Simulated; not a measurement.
Input of a run:

File input.yaml:

```yaml
crystal:
  lattice:
    - [3.0560497016, 0.0, 0.0]
    - [-1.5280248508, 2.6466166768, 0.0]
    - [0.0, 0.0, 4.63895685]
  atoms:
    - { symbol: Mo, position: [0.6666666667, 0.3333333333, 0.75023157] }
    - { symbol: Mo, position: [0.3333333333, 0.6666666667, 0.24976843] }
    - { symbol: C, position: [0.0, 0.0, 0.5] }
hamiltonian:
  xc: { exchange: r2scan, correlation: r2scan, exx: { coeff: 0.25 } }
  pseudopotentials: { kind: paw }
kpoints:
  mp_grid: { grid: [6, 6, 4] }
scf:
  occupations: { method: fermi_dirac, width: 0.05 }
output:
  forces: true
  stress: true
  eigenvalues: true
  write_density: true
  write_potential: true
  elf: true
  volumetric_format: npy
```

Potentials or basis: built-in PAW.

Command:

```console
$ dft run input.yaml --threads 2 --pin off --max-ram 5632MiB --backend cpu --events-out ev --progress --plain --runs-dir out
```

(1) Predict the band gap on the k mesh.

(2) What does it give for the largest force?

(3) Estimate the pressure.

Results:

(1) none (metal or under the smearing width).

(2) 0.510 eV/Å.

(3) -8.5 GPa.

Caveat: the k mesh is coarse (spacing up to 0.40 Å⁻¹), so the values aren't converged, least of all with exact exchange; the PAW data sets come from PBE, with cores solved anew for the run's functional, which leaves a small shift of forces and pressure; the thresholds are loose for stress.

Timing: the r2SCAN0 single point behind this (3 atoms in its input) needed 76 s of wall time on 2 threads of AMD EPYC (Zen 3), with a peak memory of 1.4 GiB. The host was shared with other jobs. The program was a development build.
